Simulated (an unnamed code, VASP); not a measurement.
# CO2 in two plane-wave programs

Aim: how closely do two programs agree when they are given the same cell, functional and k mesh? Of the first pair: The structure shown is the start of the unnamed-code relaxation below; VASP solves that cell, so the two are compared at the walk's first step.

Main program and level: unnamed code; plane waves, with VASP 6.6.1 beside it; HSE06.

**1. Starting point**

It takes space group I-42d (No. 122, tetragonal). The conventional cell has a = 3.918 Å, b = 3.918 Å, c = 5.936 Å, α = 90.00°, β = 90.00°, γ = 90.00°. Nearest to C lie 4 O at 1.39 Å. Nearest to O lie 2 C at 1.39 Å. Farther neighbours and most contacts between anions are not listed.

**2. The unnamed code: relaxation, HSE06**

The unnamed code runs on its PAW soft_1 files.

The two programs are compared at the cell with which this relaxation starts, whose forces are those of its first step.

Input file input.yaml:

```yaml
crystal:
  lattice:
    - [-1.9588183441, 1.9588183441, 2.9678756762]
    - [1.9588183441, -1.9588183441, 2.9678756762]
    - [1.9588183441, 1.9588183441, -2.9678756762]
  atoms:
    - { symbol: C, position: [0.75, 0.25, 0.5] }
    - { symbol: C, position: [0.0, 0.0, 0.0] }
    - { symbol: O, position: [0.7076084809, 0.125, 0.0826084809] }
    - { symbol: O, position: [0.0423915191, 0.625, 0.9173915191] }
    - { symbol: O, position: [0.375, 0.2923915191, 0.4173915191] }
    - { symbol: O, position: [0.875, 0.9576084809, 0.5826084809] }
kpoints:
  mp_grid: { grid: [6, 6, 6] }
hamiltonian:
  xc: hse06
  pseudopotentials: { kind: paw, paw: { folder: soft_1 } }
scf:
  occupations: { method: fixed }
output:
  forces: true
  stress: true
  eigenvalues: true
relax:
  adjacent_minimum: "off"
  f_tol: 0.001
  max_steps: 60
  cell: { stress_tol: 0.01 }
```

On the command line:

```
$ dft run input.yaml --threads 8 --pin off --max-ram 16384MiB --backend cpu --events-out ev --progress --plain --runs-dir out
```

Numbers of over 12 decimals in the logs are rounded to 6 here.

Output:

```text
Engine: dft, aarch64-unknown-linux-gnu
Pseudopotentials: kind: paw
Pseudopotential: C, paw, valence charge 4, recommended cutoff 420 eV (normal), soft_1/C.paw
Pseudopotential: O, paw, valence charge 6, recommended cutoff 420 eV (normal), soft_1/O.paw
Functional definition: HSE06
  parameter a = 0.25
  parameter omega = 0.11/bohr
  exchange = pbe_x - a*pbe_x_sr(omega) + a*exact_x_sr(omega)
  correlation = pbe_c
davidson cushion auto → on  (no smearing: the cushion is to keep the highest requested band from converging to the state above it; pin scf.eigensolver.cushion to override)
Crystal: 6 atoms, lattice volume = 45.551 Å³
Basis set: ecut = 420 eV, 901 PW (Γ), exchange–correlation on 60×60×60 points (8 copies of the dense FFT grid, shifted against one another)
Bands: 22, of which v1, the nominal top of the filled ones, is band 16 counted from 1 (15 counted from 0)
Symmetry: 8 space group operations
Space group: I-42d (ITA 122), of the structure as read, at distance tolerance 3.6e-5 Å
k-points: 30 of 216 (time reversal used)
Non-local potential: C, projectors of the file, l = 0: 2, l = 1: 2, l = 2: 1
Non-local potential: O, projectors of the file, l = 0: 2, l = 1: 2, l = 2: 1
PAW form: soft (Blöchl's): semilocal exchange-correlation on the pseudo side does not see the compensation charge
PAW frozen core: C, regenerated for the run's functional, and the local potential with it (the file was generated under x = pbe(κ = 0.804, μ = 0.219515), c = pbe(β = 0.066725))
PAW frozen core: O, regenerated for the run's functional, and the local potential with it (the file was generated under x = pbe(κ = 0.804, μ = 0.219515), c = pbe(β = 0.066725))
PAW one-centre angular grid: C, 110 points (default); XC on 64 Gauss nodes
PAW one-centre angular grid: O, 110 points (default); XC on 96 Gauss nodes
Initial density: superposition of atomic densities (chi_scale 0.1, normalization cell, long waves kept (reshape's long-wave potential 0.03 eV rms))
Initial wavefunctions: pseudopotential atomic-orbital guess
Functional: x = pbe(κ = 0.804, μ = 0.219515), c = pbe(β = 0.066725), warm-up for x = pbe(κ = 0.804, μ = 0.219515) + 0.25 (exact − pbe) at short range (hse, ω = 0.207870 Å⁻¹), c = pbe(β = 0.066725); HSE06 as pw.x's `hse` composes it (authors' and Libxc's form: `xc: wpbeh`)
SCF iter   1: F=—  HF=-2768.387731 eV  |F-HF|=—  |Δ(HF+E_count)|=         —  Δρ=1.49e-1  dr2=5.95e0  ethr=1.00e-1  ⟨swp⟩=4.2  Hψ=2280  notcnv=0
preconditioner: auto → none  [insulator: Δε(μ)=9.020 eV  Ē_g=19.795 eV  n_scr=14 (ndim 8)  ℏωp=31.1 eV  f_vac=0.004]
SCF iter   2: F=—  HF=-2767.046949 eV  |F-HF|=—  |Δ(HF+E_count)|=    1.34e0  Δρ=6.86e-2  dr2=8.11e-1  ethr=1.86e-2  ⟨swp⟩=3.0  Hψ=1847  notcnv=0  defer=1
SCF iter   3: F=—  HF=-2766.895057 eV  |F-HF|=—  |Δ(HF+E_count)|=   1.52e-1  Δρ=2.75e-2  dr2=1.03e-1  ethr=2.54e-3  ⟨swp⟩=3.0  Hψ=1563  notcnv=0
iter 4 solved again at ethr=2.33e-5 eV; its pass at ethr=3.21e-4 eV (dr2=7.46e-3 eV) is discarded
SCF iter   4: F=—  HF=-2766.911895 eV  |F-HF|=—  |Δ(HF+E_count)|=   1.68e-2  Δρ=7.05e-3  dr2=7.63e-3  ethr=2.33e-5  ⟨swp⟩=2.6  Hψ=2972  notcnv=0
SCF iter   5: F=—  HF=-2766.913259 eV  |F-HF|=—  |Δ(HF+E_count)|=   1.36e-3  Δρ=7.74e-4  dr2=7.89e-5  ethr=2.33e-5  ⟨swp⟩=2.0  Hψ=1470  notcnv=0
SCF iter   6: F=—  HF=-2766.913343 eV  |F-HF|=—  |Δ(HF+E_count)|=   8.43e-5  Δρ=1.74e-4  dr2=8.03e-6  ethr=2.46e-7  ⟨swp⟩=4.0  Hψ=2387  notcnv=0
SCF iter   7: F=—  HF=-2766.913341 eV  |F-HF|=—  |Δ(HF+E_count)|=   2.17e-6  Δρ=8.91e-5  dr2=1.33e-6  ethr=2.51e-8  ⟨swp⟩=3.0  Hψ=1526  notcnv=0
SCF iter   8: F=—  HF=-2766.913341 eV  |F-HF|=—  |Δ(HF+E_count)|=   2.69e-7  Δρ=9.29e-6  dr2=8.79e-9  ethr=4.16e-9  ⟨swp⟩=3.1  Hψ=1894  notcnv=0
SCF iter   9: F=—  HF=-2766.913341 eV  |F-HF|=—  |Δ(HF+E_count)|=   9.32e-9  Δρ=2.96e-6  dr2=1.20e-9  ethr=2.75e-11  ⟨swp⟩=4.1  Hψ=2212  notcnv=0
[...]
SCF 1 converged in 12 iterations: F = -2766.913341 eV  dr2 = 5.19e-14
  greatest PAW one-centre occupation: 0.864 electrons in one spin orbital (limit 2), on the O atom at site 5 (counted from 0), in its partial waves of l = 0
Initial density: handed on by an earlier stage of this run
Initial wavefunctions: those handed on with the density
[...]
Exchange kernel: α = 0.2500, screened, ω = 0.2079 Å⁻¹, Wigner–Seitz truncation, v(0) = 1046.6282 eV·Å³, q-mesh 6×6×6, nearest image of the exchange supercell L = 23.45 Å, pair-density grid 20×20×20, without the augmentation charges, whose exchange is taken in its separable form by FFT convolution over the k-point mesh (sized by the pseudopotential files, 25×25×20 at the most), smooth part of the exact exchange by density-matrix convolution
Frozen-core exchange: fock
SCF iter   1: F=—  HF=-2766.217493 eV  |F-HF|=—  |Δ(HF+E_count)|=         —  Δρ=3.29e-7  dr2=1.83e-11  ethr=1.66e-12  ⟨swp⟩=5.8  Hψ=1890  notcnv=0
SCF iter   2: F=-2766.217493 eV  HF=-2766.217493 eV  |F-HF|=9.09e-13  |Δ(HF+E_count)|=  8.19e-12  Δρ=4.07e-8  dr2=3.87e-13  ethr=1.00e-12  ⟨swp⟩=2.0  Hψ=1470  notcnv=0
SCF 22 converged in 2 iterations: F = -2766.217493 eV  dr2 = 3.87e-13
  Residual-converged pass: ⟨swp⟩=4.0  Hψ=2022  notcnv=0  max |occ|·‖R‖ = 9.2e-9 eV (tolerance 1.0e-8 eV)  dr2=3.17e-13  dr2_onsite=1.66e-14  max |Δocc| = 0.0e0
[...]
SCF iter   2: F=—  HF=-2766.217449 eV  |F-HF|=—  |Δ(HF+E_count)|=   1.34e-9  Δρ=1.88e-6  dr2=3.81e-10  ethr=3.30e-12  ⟨swp⟩=3.0  Hψ=1637  notcnv=0
SCF iter   3: F=—  HF=-2766.217449 eV  |F-HF|=—  |Δ(HF+E_count)|=   1.08e-8  Δρ=9.34e-7  dr2=1.50e-10  ethr=1.00e-12  ⟨swp⟩=8.5  Hψ=2447  notcnv=0
SCF iter   4: F=—  HF=-2766.217449 eV  |F-HF|=—  |Δ(HF+E_count)|=  1.73e-11  Δρ=4.46e-7  dr2=1.39e-11  ethr=1.00e-12  ⟨swp⟩=2.0  Hψ=1471  notcnv=0
SCF iter   5: F=-2766.217449 eV  HF=-2766.217449 eV  |F-HF|=1.82e-12  |Δ(HF+E_count)|=  2.18e-11  Δρ=1.25e-7  dr2=1.01e-12  ethr=1.00e-12  ⟨swp⟩=2.0  Hψ=1470  notcnv=0
SCF 23 converged in 5 iterations: F = -2766.217449 eV  dr2 = 1.01e-12
  Residual-converged pass: ⟨swp⟩=4.0  Hψ=2115  notcnv=0  max |occ|·‖R‖ = 8.7e-9 eV (tolerance 1.0e-8 eV)  dr2=1.25e-12  dr2_onsite=1.06e-13  max |Δocc| = 0.0e0
hybrid outer 1: dexx = +1.545e-8 eV, tail = 4.03e-11 eV
Exchange kernel: α = 0.2500, screened, ω = 0.2079 Å⁻¹, Wigner–Seitz truncation, v(0) = 1046.6282 eV·Å³, q-mesh 6×6×6, nearest image of the exchange supercell L = 23.45 Å, pair-density grid 20×20×20, without the augmentation charges, whose exchange is taken in its separable form by FFT convolution over the k-point mesh (sized by the pseudopotential files, 25×25×20 at the most), smooth part of the exact exchange by density-matrix convolution
Frozen-core exchange: fock
SCF iter   1: F=—  HF=-2766.217449 eV  |F-HF|=—  |Δ(HF+E_count)|=         —  Δρ=1.73e-7  dr2=1.99e-12  ethr=1.00e-12  ⟨swp⟩=8.8  Hψ=1996  notcnv=0
preconditioner: auto → none  [insulator: Δε(μ)=10.058 eV  Ē_g=22.497 eV  n_scr=14 (ndim 8)  ℏωp=31.2 eV  f_vac=0.040]
SCF iter   2: F=-2766.217449 eV  HF=-2766.217449 eV  |F-HF|=0.00e0  |Δ(HF+E_count)|=  2.27e-12  Δρ=3.61e-8  dr2=1.81e-13  ethr=1.00e-12  ⟨swp⟩=2.0  Hψ=1470  notcnv=0
SCF 24 converged in 2 iterations: F = -2766.217449 eV  dr2 = 1.81e-13
  Residual-converged pass: ⟨swp⟩=3.7  Hψ=1808  notcnv=0  max |occ|·‖R‖ = 9.8e-9 eV (tolerance 1.0e-8 eV)  dr2=1.97e-13  dr2_onsite=2.79e-14  max |Δocc| = 0.0e0
hybrid outer 2: dexx = +1.052e-12 eV, tail = 4.34e-13 eV, Δε = 1.61e-6 eV (about 1.54e-7 eV left of the loop's levels), ΔF = 3.08e-6 eV/Å (tail 1.59e-5)
the search or the solves at the SCF's close seem to have found levels that the self-consistency loop had missed (the run counts 1). By its estimate they hold under 1e-12 electrons; where the run keeps them, the occupations were computed again with them
relax step   8: F+E_penalty+E_count = -2766.21744871 eV  Δ(F+E_penalty+E_count) = +4.466e-5 eV  max|allowed force component| = 7.077e-5 eV/Å  Δτ_max = 0.0000 Å  P = -0.003 GPa  Ω = 45.258 Å³  stress off target by 4.77e-3 GPa  SCF on the basis re-selected at this cell (its energy is not comparable with the rows above)  (7 SCF iters)
basis re-selected at this cell: Δ(F+E_penalty+E_count) = +4.466e-5 eV, ΔP = -0.001 GPa vs the last step (what re-selecting the basis moved, of the pressure what is left beyond the Pulay correction that the steps carried, after the strain that the cell walked since its last selection, with what the two solves' SCF thresholds leave and, on support functions, any second-order correction that the steps lacked; it is no m [...]
hybrid SCF converged: 2 outer / 7 inner (+0 warm-up), last move |dexx| = 1.05e-12 eV, tail = 4.34e-13 eV
Stability not checked: this state was not tested for a lower state beside it, because the functional holds exact exchange (a hybrid, or Hartree-Fock), whose exchange loop this test does not read (fock_operator; see scf.lower_state_search)
Free energy (F): -2766.217449 eV
Frozen-core exchange: fock
Harris-Foulkes:  -2766.217449 eV  (|F-HF|=0.00e0)
Internal energy: -2766.217449 eV  (E = F + TS)
E sigma→0 (E₀):  -2766.217449 eV
Fermi energy:    4.033296 eV
--- Per-component energies (eV) ---
  E_band       = -168.893235
  E_kinetic    = 859.534084
  E_local      = -1730.732920  (includes V_loc(G=0)·N_el)
  E_nonlocal   = 250.281063
  E_hartree    = 592.172879
  E_xc         = -304.037439
  E_vxc        = -381.368457  (∫ρ·V_xc dr)
  E_exx        = -96.042186  (= α·E_x^exact, valence–valence)
  E_paw        = -830.055587  (= ΣΔE_a)
  E_vpaw       = -158.871470  (= ΣTr[D̂ρ^β])
  E_aug_tail   = 0.003076  (compensation charges beyond the density's cutoff)
  E_ewald      = -1507.199342
  E_core_change = -0.141076  (= ΣΔE_core)
  E_smearing   = -0.000000  (= −TS)
  E_closure    = 0.000000  (closes the sum)
  Σ components = -2766.217449   (vs F -2766.217449, Δ=-4.55e-13)
--- Forces (eV/Å), atoms counted from 1 ---
  atom   1  C     -0.00000000     0.00000000     0.00000000
  atom   2  C     -0.00000000     0.00000000     0.00000000
  atom   3  O      0.00000000    -0.00007077     0.00000000
  atom   4  O      0.00000000     0.00007077     0.00000000
  atom   5  O      0.00007077    -0.00000000     0.00000000
  atom   6  O     -0.00007077     0.00000000    -0.00000000
  max |Σ_I F_I| component: 1.91e-17 eV/Å
--- Stress (GPa, compression-positive) ---
       -0.004769      -0.000000      -0.000000
       -0.000000      -0.004769      -0.000000
        0.000000      -0.000000      -0.000319
  P = ⅓ Tr σ = -0.0033 GPa (-0.033 kbar)
--- Band table (eV; the first three rows and the last of 30) ---
  k-point 0: bands = [... 12 lower, 2.6900, 3.2061, 3.2061, 3.6698, 14.0914, 16.0920, 16.0920, 16.1496, ... 2 higher]
  k-point 1: bands = [... 12 lower, 2.8271, 2.9241, 3.0053, 3.4100, 14.4266, 16.0546, 16.4058, 16.7714, ... 2 higher]
  k-point 2: bands = [... 12 lower, 2.7540, 2.8824, 3.4177, 3.4331, 14.9895, 15.9729, 16.9108, 17.2777, ... 2 higher]
  k-point 29: bands = [... 12 lower, 0.9785, 0.9785, 3.9706, 3.9706, 15.5549, 15.5549, 17.6963, 17.6963, ... 2 higher]
--- Relaxed structure (6 steps of the walk, 6 accepted, 2 SCFs on fresh bases) ---
  F+E_penalty+E_count = -2766.21744871 eV   max|allowed force component| = 7.077e-5 eV/Å   (the final SCF, on the basis selected at the relaxed cell)
  cell:  # Å, volume = 45.2576 Å³
    - [-1.954282, 1.954282, 2.962489]
    - [1.954282, -1.954282, 2.962489]
    - [1.954282, 1.954282, -2.962489]
  atoms:
    - { symbol: C, position: [0.75, 0.25, 0.5] }
    - { symbol: C, position: [0, 0, 0] }
    - { symbol: O, position: [0.711374, 0.125000, 0.086374] }
    - { symbol: O, position: [0.038626, 0.625, 0.913626] }
    - { symbol: O, position: [0.375, 0.288626, 0.413626] }
    - { symbol: O, position: [0.875000, 0.961374, 0.586374] }
```

Wall time 73 s (8 threads of Arm Neoverse V1, shared host); peak memory 1.5 GiB.

(Part 1 of 2 ends here.)

[Lines on the potential files, build, host, timing and source positions are cut from VASP's logs without a mark.]

[Logs are printed without paths, hosts, clocks, repeated set-up lines and the standing remarks that a program may print on its own settings, such as how far it seeks lower states.]

[Hosts, paths, dates, database ids (printed as entryN), source tags and the programs' standing remarks are cut or masked in the printed files.]

[VASP runs that did not converge can be left out without a line of their own.]
